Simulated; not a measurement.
All numbers below come from DFT PBE, scalar-relativistic, plane waves, PAW. Settings: cutoff 420 eV, Γ-centred meshes spaced at most about 0.3 Å⁻¹, and about 0.25 Å⁻¹ or finer for metals (2π included), Gaussian smearing. No spin polarisation.

These are static total energies at zero pressure.

Two forms of Zr3Si2 were relaxed alike.

A. Space group P-3m1 (No. 164), trigonal, a = 4.027 Å, c = 7.415 Å. Zr on a site of symmetry -3m has 6 Si at 2.75 Å; around Zr on a site of symmetry 3m lie 3 Si at 2.62 Å, 3 Zr at 3.11 Å and 1 Si at 3.28 Å; Si has 6 Zr at 2.62–2.75 Å.

B. Space group P4/mbm (No. 127), tetragonal, a = 7.121 Å, c = 3.695 Å. Zr on a site of symmetry m2m has 6 Si at 2.76–2.83 Å and 4 Zr at 3.22 Å; around Zr on a site of symmetry 4/m lie 4 Si at 2.83 Å, 8 Zr at 3.22 Å and 2 Zr at 3.69 Å; Si has 1 Si at 2.47 Å and 8 Zr at 2.76–2.83 Å.

Question: Which form is favoured at zero pressure, and by what margin per atom?

Answer: B is lower, by 0.38 eV/atom. A has space group P-3m1 (No. 164), 20.8 Å³/atom and no gap on its mesh; B has space group P4/mbm (No. 127), 18.7 Å³/atom and no gap. Counting Si atoms around Zr (those within 1.25 times the shortest such distance or 1.15 times the sum of covalent radii; a plus sign parts nearer from farther groups; a slash parts the counts of unlike sites), A has Zr 3+1/6 and B has Zr 4/6. B holds Si–Si pairs (shortest 2.47 Å); in A the shortest Si–Si distance is 3.74 Å. The denser one is the lower, and pressure would at first widen the difference. Origin: A, invented; B, reached from a Materials Project cell. Shaken at random and relaxed again, B came back.

Cells without such a test can be saddle points.
